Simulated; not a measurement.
All cells below were computed with PBE (plane-wave PAW, no spin polarisation, atoms fixed as given).

**Question.** Rank them by formation energy per atom at these unrelaxed geometries, against the elements' usual phases, most negative first.
A.
BaTiO3 (420 eV, 5×5×5 mesh on the cell that ran, as a rule the primitive one, fermi-dirac 0.1 eV)
```
Ba Ti O
1.0
     3.97907   -0.00414   -0.00232
    -0.00414    3.97266    0.00913
    -0.00232    0.00913    3.96752
Ba Ti O
1 1 3
Direct
  0.50781 0.47299 0.49879
  0.00648 0.99466 0.00883
  0.48422 0.99637 0.99713
  0.99739 0.49459 0.97870
  0.97802 0.00715 0.48622
```
B.
YRh (420 eV, 10×10×10 mesh on the cell that ran, as a rule the primitive one, fermi-dirac 0.1 eV)
```
Y Rh
1.0
     3.42321    0.00000    0.00000
     0.00000    3.42321    0.00000
     0.00000    0.00000    3.42321
Y Rh
1 1
Direct
  0.50000 0.50000 0.50000
  0.00000 0.00000 0.00000
```
C.
Be2B (420 eV, 12×12×12 mesh on the cell that ran, as a rule the primitive one, fermi-dirac 0.1 eV)
```
Be B
1.0
     0.00000    2.34602    2.34602
     2.34602    0.00000    2.34602
     2.34602    2.34602    0.00000
Be B
2 1
Direct
  0.25000 0.25000 0.25000
  0.75000 0.75000 0.75000
  0.00000 0.00000 0.00000
```

**Answer.** A (-3.07 eV), B (-0.83 eV), C (0.07 eV).

Origins: BaTiO3, a strained cell with displaced atoms; Be2B, a database entry at a rescaled volume; YRh, a database entry at a rescaled volume. Caveats for one or more cells: an odd or shifted mesh can miss the band edges, so this level's true gap may be smaller; atoms or cell far from equilibrium.

Run times: 3 timed runs behind this (inputs of 2 to 5 atoms) took 12 to 25 s of wall time each, on 1 to 2 threads (processor not recorded). The program was a development build.
